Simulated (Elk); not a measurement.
Band structure of Ba

```xyz
2
Lattice="3.6325 -2.4543 0.0000 3.6325 2.4543 0.0000 0.0000 0.0000 7.2781" Properties=species:S:1:pos:R:3 pbc="T T T"
Ba    3.6325   -1.1984    1.8195
Ba    3.6325    1.1984    5.4586
```

Atoms are numbered in the order listed.

Structure from Materials Project entry mp-1096840 (possibly hypothetical), not relaxed further.

Spin–orbit coupling is left out, though it moves levels of the heavy atoms by tenths of an eV or more.

Theory: Elk 11.2.3 with local patches, DFT, PBE, all-electron APW+lo, Dirac cores, scalar-relativistic bands.

The runs use a Γ-centred 7×7×4 k mesh, Fermi–Dirac smearing of 0.0272 eV, R·Kmax = 8 on the mean sphere radius, lmax = 10, no spin polarisation; Elk's stock basis has no local orbital for empty d or f shells, so empty levels can lie too high; no run of a second program bears this one out, and levels, gaps and moments can depend on Elk's basis and start.

Points in fractions of the reciprocal vectors of this cell: Γ (0, 0, 0), Y (0.5, 0.5, 0), F0 (0.364, 0.636, 0), Δ0 (-0.364, 0.364, 0), Z (0, 0, 0.5), B0 (-0.364, 0.364, 0.5), G0 (0.364, 0.636, 0.5), T (0.5, 0.5, 0.5). The path joins them by straight lines in the order Γ–Y–F0–Δ0–Γ–Z–B0–G0–T; legs that retrace an earlier one aren't tabulated. Energies are in eV from the Fermi level.

Task: Metal or insulator at this level of theory?

Result: No gap opens: metallic or semimetallic.

Task: Tabulate bands 17 to 23, counted from the lowest band of the run, along the path.

Result: 
```
k (1/Å)  point  band 17  band 18  band 19  band 20  band 21  band 22  band 23
   0.00      Γ   -13.85   -13.84    -2.69    -0.85     0.93     1.09     1.66
   0.14          -13.86   -13.85    -2.57    -0.74     0.93     1.05     1.62
   0.29          -13.88   -13.85    -2.23    -0.45     0.56     1.39     1.41
   0.43          -13.91   -13.85    -1.74    -0.20     0.15     1.09     1.36
   0.58          -13.94   -13.85    -1.24    -0.23    -0.20     0.91     1.13
   0.72          -13.97   -13.84    -0.93    -0.42    -0.36     0.99     0.99
   0.86      Y   -13.97   -13.84    -0.85    -0.50    -0.43     0.93     1.10
   0.98          -13.98   -13.85    -0.76    -0.45    -0.37     0.88     1.06
   1.10          -14.00   -13.88    -0.52    -0.32    -0.23     0.76     0.93
   1.21     F0   -14.03   -13.91    -0.15    -0.12    -0.10     0.62     0.78
   1.39          -14.02   -13.95    -0.14     0.09     0.16     0.53     0.55
   1.56          -13.94   -13.93    -0.30    -0.19     0.38     0.52     0.64
   1.73          -13.90   -13.90    -0.42    -0.38     0.44     0.53     0.88
   1.91          -13.94   -13.93    -0.30    -0.19     0.38     0.52     0.64
   2.08          -14.02   -13.95    -0.14     0.09     0.16     0.53     0.55
   2.26     Δ0   -14.03   -13.91    -0.15    -0.12    -0.10     0.62     0.78
   2.41          -14.05   -13.98    -0.30     0.32     0.39     0.50     0.59
   2.57          -13.99   -13.99    -0.87     0.49     0.50     0.62     0.88
   2.72          -13.94   -13.93    -1.55     0.27     0.52     0.62     1.56
   2.88          -13.89   -13.89    -2.14    -0.28     0.66     0.82     1.69
   3.03          -13.86   -13.86    -2.55    -0.70     0.84     1.01     1.73
   3.19      Γ   -13.85   -13.84    -2.69    -0.85     0.93     1.09     1.66
   3.33          -13.85   -13.84    -2.57    -0.94     0.98     0.98     1.61
   3.48          -13.85   -13.85    -2.23    -1.25     0.90     1.12     1.40
   3.62      Z   -13.85   -13.85    -1.74    -1.74     1.09     1.09     1.34
   3.78          -13.86   -13.86    -1.62    -1.62     0.98     0.98     1.21
   3.93          -13.90   -13.90    -1.28    -1.28     0.81     0.81     0.93
   4.09          -13.90   -13.90    -0.85    -0.85     0.68     0.68     0.77
   4.24          -13.90   -13.90    -0.45    -0.45     0.51     0.51     0.87
   4.40          -13.91   -13.91    -0.06    -0.06     0.38     0.38     0.84
   4.55     B0   -13.93   -13.93     0.28     0.28     0.35     0.35     0.51
   4.73          -13.91   -13.91    -0.22    -0.22     0.63     0.63     0.77
   4.90          -13.88   -13.88    -0.65    -0.65     0.72     0.72     1.05
   5.07          -13.86   -13.86    -0.82    -0.82     0.64     0.64     1.24
   5.25          -13.88   -13.88    -0.65    -0.65     0.72     0.72     1.05
   5.42          -13.91   -13.91    -0.22    -0.22     0.63     0.63     0.77
   5.60     G0   -13.93   -13.93     0.28     0.28     0.35     0.35     0.51
   5.71          -13.95   -13.95     0.12     0.12     0.21     0.21     0.83
   5.83          -13.98   -13.98    -0.12    -0.12     0.17     0.17     1.31
   5.94      T   -14.00   -14.00    -0.20    -0.20     0.15     0.15     1.77
```

Cost: the Elk run behind this (2 atoms in its input) took 2 min on one thread (processor not recorded).
